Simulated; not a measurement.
# MnHg: properties at the relaxed cell

One table from this session's results is given with a row withheld; the runs are named, their logs left out.

Computed with an electronic-structure code (DFT PBE, scalar-relativistic, plane waves, PAW, unless a step's input says otherwise).

1 further run of the same task is left out (set aside as unsound or not needed).

**The system as given**

It takes space group Pm-3m (No. 221, cubic). The conventional cell has a = 3.324 Å, b = 3.324 Å, c = 3.324 Å, α = 90.00°, β = 90.00°, γ = 90.00°. Mn (site symmetry m-3m) is surrounded by 8 Hg at 2.88 Å. Around Hg (site symmetry m-3m) lie 8 Mn at 2.88 Å.

Structure file:

```cif
data_structure
_symmetry_space_group_name_H-M 'P 1'
_symmetry_Int_Tables_number 1
_cell_length_a 3.3220
_cell_length_b 3.3220
_cell_length_c 3.3283
_cell_angle_alpha 90.000
_cell_angle_beta 90.000
_cell_angle_gamma 90.000
_cell_volume 36.73
loop_
_atom_site_label
_atom_site_type_symbol
_atom_site_fract_x
_atom_site_fract_y
_atom_site_fract_z
_atom_site_occupancy
Mn1 Mn 0.50000 0.50000 0.50000 1
Hg1 Hg 0.00000 0.00000 0.00000 1
```

This cell was relaxed beforehand with the same method: volume 18.37 Å³/atom, gap on the mesh none (metal), site moments up to 3.9 μB.

The first run:

Input file input.yaml:

```yaml
crystal:
  lattice:
    - [3.3220468107, 0.0, 0.0]
    - [0.0, 3.3220468107, 0.0]
    - [0.0, 0.0, 3.3283166958]
  atoms:
    - { symbol: Mn, position: [0.5, 0.5, 0.5], spin: 4.3 }
    - { symbol: Hg, position: [0.0, 0.0, 0.0] }
basis:
  ecutwfc: 420
kpoints:
  mp_grid: { grid: [12, 12, 12] }
  band_path:
    path:
      - [[0.0, 0.0, 0.0], [0.0, 0.5, 0.0], [0.5, 0.5, 0.0], [0.0, 0.0, 0.0], [0.0, 0.0, 0.5], [0.0, 0.5, 0.5], [0.5, 0.5, 0.5], [0.0, 0.0, 0.5]]
      - [[0.0, 0.5, 0.0], [0.0, 0.5, 0.5]]
      - [[0.5, 0.5, 0.0], [0.5, 0.5, 0.5]]
    npoints: 14
hamiltonian:
  xc: pbe
scf:
  occupations: { method: gaussian, width: 0.1 }
  n_extra_bands: 6
output:
  forces: true
  stress: true
  eigenvalues: true
  populations: true
  dos: { projected: true, de: 0.02, nscf_kmesh: { grid: [18, 18, 18] } }
  bader: true
  write_density: true
  write_potential: true
  elf: true
  volumetric_format: npy
magnetization:
  spin_polarized: true
checkpoint:
  read: start.run
  write: ck
  compress: false
  write_wavefunctions: false
  write_every: 100000
```

Run with:

```sh
> dft run input.yaml --threads 1 --pin off --max-ram 2560MiB --backend cpu --events-out ev --progress --plain --runs-dir out
```

Among the steps run: Static run: bands, density of states and charges; The cell scaled to 0.97 of its volume; Point at V/V0 = 1.03; Point at V/V0 = 0.94; Point at V/V0 = 1.06.

One of the session's tables, all rows but one given; the rest of the session is left out.

It belongs to the step «Energy against volume». 

| volume (Å³/atom) | energy above the lowest point (meV/atom) | pressure (GPa) | largest moment (μB) |
| --- | --- | --- | --- |
| 17.264 | 17.4 | 4.76 | 3.73 |
| 17.815 | 4.7 | 2.43 | 3.84 |
| 18.366 | 0.0 | 0.00 | 3.91 |
| 18.917 | ? | ? | ? |
| 19.468 | 13.9 | -3.79 | 4.01 |

Estimate the missing values for volume (Å³/atom) = 18.917.

Worked estimate for «energy above the lowest point (meV/atom)». A straight line through the neighbours (18.366, 0.0) and (19.468, 13.9) gives 0.0 + (13.9 − 0.0) × (18.917 − 18.366) / (19.468 − 18.366) = 7.0; a parabola fitted to 3 rows on both sides gives 3.1.

The run gave: energy above the lowest point (meV/atom): 3.7; pressure (GPa): -2.11; largest moment (μB): 3.96. In «energy above the lowest point (meV/atom)» the line misses by +3.3 and the parabola by -0.6.

To keep in mind: The projections leave out shells that the potentials don't hold, such as empty d states. Warnings in the runs' records: stability check not made.

Timing: 6 of the runs behind this (inputs of 2 atoms) took 39 s to 1.7 min of wall time each (median 41 s), on one thread of Arm Neoverse V2 or Intel Xeon Platinum 8488C (Sapphire Rapids). Among them: PBE fixed-volume relaxation (4 runs), 39 to 42 s each; PBE cell relaxation, 1.7 min. Each time covers all that its run computed. The hosts were shared with other jobs. The program was a development build.
